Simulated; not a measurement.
CrAgO2:

```xyz
4
Lattice="1.4925 0.8617 6.1700 -1.4925 0.8617 6.1700 0.0000 -1.7234 6.1700" Properties=species:S:1:pos:R:3 pbc="T T T"
Cr    0.0000    0.0000    9.2550
Ag    0.0000    0.0000    0.0000
O     0.0000    0.0000    2.0713
O     0.0000    0.0000   16.4387
```

A run of the program on this cell left the log below. Logs are shortened: lines on timing, memory, paths and dates and some standing lists are left out, and cuts for length are marked.

```text
Warning: RAYON_NUM_THREADS=2 ignored (pool sized by the plan → 2); use --threads N
basis.fft_grid_basis auto: the FFT boxes are laid along the combinations [[1, 0, -1], [0, 1, -1], [0, 0, 1]] of the cell's own vectors, 2.985, 2.985 and 6.406 Å long. The dense box has 20×20×45 points. Along the cell's own vectors, as sized, it would have 45×45×45, 5.06 times as many. Of the 12 symmetry operations that the crystal satisfies within crystal.symmetry.tolerance (time reversal apart; of a slab, those that keep its plane) the dense box along the cell's own vectors carries 12, and the one as laid loses 8 of those. basis.fft_grid_basis: typed keeps the cell's own vectors: state it where this run's energies or levels are differenced outside the engine with another run's, or held beside a run that keeps those vectors.
Engine: dft, aarch64-unknown-linux-gnu
Pseudopotentials: kind: paw
Pseudopotential: Cr, paw, valence charge 14, recommended cutoff 420 eV (normal), Cr.paw
Pseudopotential: Ag, paw, valence charge 19, recommended cutoff 420 eV (normal), Ag.paw
Pseudopotential: O, paw, valence charge 6, recommended cutoff 420 eV (normal), O.paw
Functional definition: PBE
  parameter kappa = 0.804
  parameter beta = 0.06672455060314922
  exchange = pbe_x(kappa = kappa, mu = beta*pi^2/3)
  correlation = pbe_c(beta = beta)
Crystal: 4 atoms, lattice volume = 47.611 Å³
Basis set: ecut = 420 eV, 915 PW (Γ), FFT grids on a1−a3, a2−a3, a3, exchange–correlation on 40×40×90 points (8 copies of the dense FFT grid, shifted against one another)
Bands: 30, of which v1, the nominal top of the filled ones, is band 23 counted from 1 (22 counted from 0)
Symmetry: 12 space group operations
Space group: R-3m (ITA 166), of the structure as read, at distance tolerance 3.6e-5 Å
Magnetic group: BNS 166.97 (UNI 1327), of the structure as read, at distance tolerance 3.6e-5 Å
k-points: 116 of 1000
Non-local potential: Cr, projectors of the file, l = 0: 3, l = 1: 2, l = 2: 3, l = 3: 1
Non-local potential: Ag, projectors of the file, l = 0: 3, l = 1: 2, l = 2: 2, l = 3: 1
Non-local potential: O, projectors of the file, l = 0: 2, l = 1: 2, l = 2: 1
PAW form: soft (Blöchl's): semilocal exchange-correlation on the pseudo side does not see the compensation charge
[... 27 lines left out ...]
Per-site moments (μB) at R_I (Å): [(2.401028194450981, 0.8247655154434268), (0.015104228881726902, 0.8543981841627376), (0.007168552701021746, 0.8247655154434268), (0.007168552701021775, 0.8247655154434268)]
Free energy (F): -12103.512047 eV
Harris-Foulkes:  -12103.512047 eV  (|F-HF|=1.27e-8)
Internal energy: -12103.512030 eV  (E = F + TS)
E sigma→0 (E₀):  -12103.512038 eV
Entropy (-TS):   -0.000017 eV (-0.004 meV/atom)
Fermi energy:    13.400353 eV
--- Per-component energies (eV) ---
  E_band       = -506.977531
  E_kinetic    = 1217.862514
  E_local      = -4609.981117  (includes V_loc(G=0)·N_el)
  E_nonlocal   = 258.426971
  E_hartree    = 1974.212602
  E_xc         = -470.187586
  E_vxc        = -598.785146  (∫ρ·V_xc dr)
  E_paw        = -5414.583461  (= ΣΔE_a)
  E_vpaw       = -722.939406  (= ΣTr[D̂ρ^β])
  E_aug_tail   = 0.005497  (compensation charges beyond the density's cutoff)
  E_ewald      = -5059.267449
  E_smearing   = -0.000017  (= −TS)
  E_closure    = -0.000000  (closes the sum)
  Σ components = -12103.512047   (vs F -12103.512047, Δ=0.00e0)
--- Forces (eV/Å), atoms counted from 1 ---
  atom   1  Cr     0.00000000     0.00000000     0.00000000
  atom   2  Ag     0.00000000     0.00000000    -0.00000000
  atom   3  O      0.00000000     0.00000000     0.59587398
  atom   4  O     -0.00000000    -0.00000000    -0.59587398
  max |Σ_I F_I| component: 1.11e-16 eV/Å
--- Stress (GPa, compression-positive) ---
        3.204169       0.000000       0.000000
        0.000000       3.204169       0.000000
        0.000000       0.000000       6.292768
  P = ⅓ Tr σ = 4.2337 GPa (42.337 kbar)
--- Band table (eV; the first three rows and the last of 232) ---
  k-point 0 ↑: bands = ["-78.7956", "-59.9229", "-42.3324", "-42.2246", "-42.2246", "-31.2756", "-31.2015", "-31.2015", "-6.9971", "-5.5221", "4.9527", "7.2405", "7.3269", "7.3269", "8.6315", "8.6315", "9.1543", "9.6132", "9.6132", "10.3743", "10.3743", "11.8533", "11.8533", "12.0043", "14.4661", "15.9106", "15.9106", "18.5913", "20.9457", "23.9798"]
  k-point 1 ↑: bands = ["-78.7949", "-59.9210", "-42.3315", "-42.2327", "-42.2267", "-31.2725", "-31.2186", "-31.2053", "-6.8998", "-5.5330", "5.0734", "7.0588", "7.3892", "7.4223", "8.5665", "8.7474", "9.3148", "9.5733", "9.6080", "9.8577", "10.1465", "11.9935", "12.0657", "12.0878", "14.6090", "15.6309", "15.8586", "19.0506", "21.2254", "24.3841"]
  k-point 2 ↑: bands = ["-78.7931", "-59.9162", "-42.3291", "-42.2537", "-42.2321", "-31.2659", "-31.2618", "-31.2151", "-6.6361", "-5.5641", "5.3912", "6.6306", "7.5492", "7.7527", "8.3730", "8.8713", "9.0515", "9.3151", "9.3267", "9.9387", "9.9440", "12.0862", "12.2841", "12.4410", "14.7650", "15.3051", "15.7555", "20.0396", "21.9440", "25.3115"]
  k-point 115 ↓: bands = ["-78.7842", "-56.9605", "-42.3165", "-42.2143", "-42.2143", "-28.3232", "-28.3206", "-28.3206", "-6.7854", "-5.6593", "6.5840", "7.0768", "7.4739", "8.0296", "8.0296", "8.6539", "8.6539", "8.9092", "8.9092", "11.0537", "11.0537", "14.9283", "14.9283", "15.4103", "15.7345", "17.0897", "17.0897", "17.6930", "21.9226", "24.5799"]
```

Question: Write the input and the command behind it.

Answer: Single point with PBE, collinear spin, ferromagnetic start. The files as run (others can give the same):

input.yaml
```yaml
crystal:
  lattice:
    - [1.49250042, 0.86169552, 6.16999799]
    - [-1.49250042, 0.86169552, 6.16999799]
    - [0.0, -1.72339103, 6.16999799]
  atoms:
    - { symbol: Cr, position: [0.5, 0.5, 0.5], spin: 4.5 }
    - { symbol: Ag, position: [0.0, 0.0, 0.0] }
    - { symbol: O, position: [0.1119, 0.1119, 0.1119] }
    - { symbol: O, position: [0.8881, 0.8881, 0.8881] }
hamiltonian:
  xc: pbe
  pseudopotentials: { kind: paw }
magnetization:
  spin_polarized: true
kpoints:
  mp_grid: { grid: [10, 10, 10] }
scf:
  occupations: { method: fermi_dirac, width: 0.05 }
output:
  forces: true
  stress: true
  eigenvalues: true
```

Potentials or basis: built-in PAW.
Run with:
```bash
$ dft run input.yaml --threads 2 --pin off --max-ram 5120MiB --backend cpu --events-out ev --progress --plain --runs-dir out
```

Caveat: the pressure holds a Pulay correction of +0.6 GPa for the finite cutoff; a cell with one magnetic atom can't hold antiferromagnetic order, which such compounds often take.

Timing: the PBE single point behind this (4 atoms in its input) took 22 s (wall time) on 2 threads of Arm Neoverse N1, with a peak memory of 0.54 GiB. The host was shared, and the program was a development build.
